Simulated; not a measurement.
# CaZnSiH2O5 and a variant

Base: an entry of the Crystallography Open Database (COD), ions relaxed with PBE at fixed cell.

```
Ca Zn Si H O
1.0
     2.56550   -7.96400    0.00000
     2.56550    7.96400    0.00000
    -1.25562    0.00000    5.27461
Ca Zn Si H O
2 2 2 4 10
Cartesian
  4.1656 -1.1434 0.7304
  3.5378 1.1434 3.3677
  2.5559 -3.9834 -0.0152
  1.9281 3.9834 2.6221
  1.9566 -2.1923 2.7305
  2.5844 2.1923 0.0932
  0.4683 1.3261 1.1376
  -0.1595 -1.3261 3.7749
  1.1359 0.2001 2.0642
  0.5080 -0.2001 4.7015
  2.1922 -2.5240 4.3154
  2.8200 2.5240 1.6781
  2.5153 -0.7115 2.3306
  1.8875 0.7115 4.9679
  0.2604 0.6727 1.8639
  -0.3674 -0.6727 4.5012
  2.8111 -3.3094 1.8269
  2.1832 3.3094 4.4642
  -0.2801 2.2776 5.0198
  0.3477 -2.2776 2.3825
```

Atom numbers follow the list; atoms alike are taken as one site, whose name carries the number of the first.

Method: Kohn–Sham DFT, PBE, plane waves and PAW, scalar-relativistic, 420 eV cutoff, Γ-centred 5×5×4 k-points, Fermi–Dirac smearing 0.02 eV.

Gradients in 10²¹ V/m², for some of the sites:

| site | atoms | V_zz base | η base | V_zz variant | η variant |
| --- | --- | --- | --- | --- | --- |
| Ca1 | 1 | -1.66 | 0.82 | -1.62 | 0.94 |
| Ca2 | 2 | -1.66 | 0.82 | -1.68 | 0.90 |
| Zn3 | 3 | -3.62 | 0.40 | -3.62 | 0.40 |
| Zn4 | 4 | -3.62 | 0.40 | -3.62 | 0.40 |
| Si5 | 5 | -1.37 | 0.95 | -1.38 | 0.95 |
| Si6 | 6 | -1.37 | 0.95 | -1.36 | 0.96 |
| H7 | 7 | 2.92 | 0.13 | 3.14 | 0.12 |
| H8 | 8 | 2.92 | 0.13 | 2.92 | 0.13 |
| H9 | 9 | 2.41 | 0.14 | 3.50 | 0.11 |
| O12 | 12 | 5.87 | 0.73 | 5.88 | 0.75 |
| O13 | 13 | 4.54 | 0.53 | 4.63 | 0.43 |
| O14 | 14 | 4.54 | 0.53 | 4.51 | 0.54 |
| O15 | 15 | -11.55 | 0.82 | -11.21 | 0.99 |
| O19 | 19 | 4.70 | 0.54 | 4.74 | 0.55 |

(1) Which change was made?
A. volume scaled by 1.06, ions relaxed
B. volume scaled by 0.96, ions relaxed
C. atom 15 (O) moved by 0.05 Å along (0.050, 0.000, 0.000) Å
D. equal xy, yz and zx engineering shear strains of -1 %, ions relaxed

Results:

(1) C. It leaves 20 symmetry-distinct sites where the base has 10; another option leaves as many, so the size and sign of the changes have to decide. The largest change of V_zz is on H9, from 2.41 to 3.50. In per cent, |V_zz| changes by -2 to +1 on Ca, 0 on Zn, 0 to +1 on Si, 0 to +45 on H, -3 to +2 on O (all sites that start above 0.5). Where |V_zz| stays above 0.1, η moves most on O15, from 0.82 to 0.99. The table leaves out 6 of the 20 sites, with |V_zz| up to 11.56; their tensors move by 0.03 at most along any direction. The statements above cover all sites.

The lattice is static: at room temperature water may turn and average the couplings of its hydrogen.
For the variant: The atoms aren't relaxed after the move (largest force 2.0 eV/Å).

Time and hardware: 5 timed runs behind this (inputs of 20 atoms) needed 33 s to 2.3 min of wall time each (median 83 s), on 4 threads of Intel Xeon Platinum 8259CL (Skylake/Cascade Lake). Launch command: `dft run input.yaml --threads 4 --pin off --max-ram 8192MiB --backend cpu --events-out ev --progress --plain --runs-dir out`. The hosts were shared, and the program was a development build.
